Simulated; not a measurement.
# CaAu5: the cost of one run

Method: DFT, levels as named, plane waves, PAW.

The COD entry's cell or inner coordinates are ideal or old and differ from later refinements, so a difference from it is no clean test against experiment.

**1. Starting point**

The structure is cubic, space group F-43m (No. 216). The conventional cell has a = 7.791 Å, b = 7.791 Å, c = 7.791 Å, α = 90.00°, β = 90.00°, γ = 90.00°. Au (site symmetry -43m) is surrounded by 12 Au at 3.23 Å and 4 Ca at 3.37 Å. Ca (site symmetry -43m) is surrounded by 16 Au at 3.23 to 3.37 Å. Around Au (site symmetry 3m) lie 6 Au at 2.75 Å.

Coordinates:

```xyz
6
Lattice="0.0000 3.8955 3.8955 3.8955 0.0000 3.8955 3.8955 3.8955 0.0000" Properties=species:S:1:pos:R:3 pbc="T T T"
Au    1.9477    1.9477    1.9477
Ca    0.0000    0.0000    0.0000
Au    4.8693    4.8693    4.8693
Au    4.8693    2.9216    2.9216
Au    2.9216    2.9216    4.8693
Au    2.9216    4.8693    2.9216
```

**2. PBE: cell and atoms**

Input file input.yaml:

```yaml
crystal:
  lattice:
    - [0.0, 3.895479, 3.895479]
    - [3.895479, 0.0, 3.895479]
    - [3.895479, 3.895479, 0.0]
  atoms:
    - { symbol: Au, position: [0.25, 0.25, 0.25] }
    - { symbol: Ca, position: [0.0, 0.0, 0.0] }
    - { symbol: Au, position: [0.625, 0.625, 0.625] }
    - { symbol: Au, position: [0.125, 0.625, 0.625] }
    - { symbol: Au, position: [0.625, 0.625, 0.125] }
    - { symbol: Au, position: [0.625, 0.125, 0.625] }
  symmetry: { tolerance: 0.0003 }
hamiltonian:
  xc: pbe
  pseudopotentials: { kind: paw }
basis:
  ecutwfc: 420
magnetization:
  spin_polarized: false
scf:
  occupations: { method: fermi_dirac, width: 0.1 }
kpoints:
  mp_grid: { grid: [7, 7, 7], shift: [0, 0, 0] }
output:
  forces: true
  stress: true
  eigenvalues: true
relax:
  max_steps: 60
  cell: {}
```

Started as:

```bash
> dft run input.yaml --threads 2 --pin off --max-ram 5632MiB --backend cpu --events-out ev --progress --plain --runs-dir out
```

Q: Estimate wall time and peak memory on 2 threads of Arm Neoverse V2, shared host.

About 34 s, with a peak of 0.45 GiB.
